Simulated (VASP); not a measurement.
TaN:

```
Ta N
1.0
     3.04800    0.00000    0.00000
    -1.52400    2.63965    0.00000
     0.00000    0.00000    4.91800
Ta N
2 2
Direct
  0.00000 0.00000 0.00000
  0.00000 0.00000 0.50000
  0.33333 0.66667 0.25000
  0.66667 0.33333 0.75000
```

Base run:

```yaml
Program: VASP 6.6.1
Functional: LDA
Potentials_or_basis: VASP PAW LDA potentials, release 64 (Ta_pv, N)
Cutoff: 520 eV
k_mesh: 7 × 7 × 4
Occupations: gaussian, width 0.05 eV
Spin: collinear spin, ferromagnetic start
Starting_moments: "[0.5, 0.5, 0.0, 0.0] μB"
Hubbard_terms: Ta d U = 6 eV
```

Its results: pressure 65.8 GPa.

**Question.** The run is repeated on the same cell with these changes: further incar settings from ALGO = Fast; EDIFF = 1e-06 to ALGO = Normal; EDIFF = 1e-06; fixed moment from none to 4 μB. What comes out?

**Answer.** Pressure 88.1 GPa; site moments Ta +1.51; N +0.10 μB.

Caveats: the pressure on the cell as given is tens of GPa; the moment is held away from its start (some runs); the total moment is fixed, so each spin has its own Fermi level (some runs).

Time and hardware: of two timed runs behind this (LDA+U single point; inputs of 4 atoms), the shorter took 20 s of wall time and the longer 26 s, on one MPI rank of Intel Xeon Platinum 8488C (Sapphire Rapids). Launch command: `mpirun -np 1 vasp_std > vasp.out`. The hosts were shared, so the times are rough.
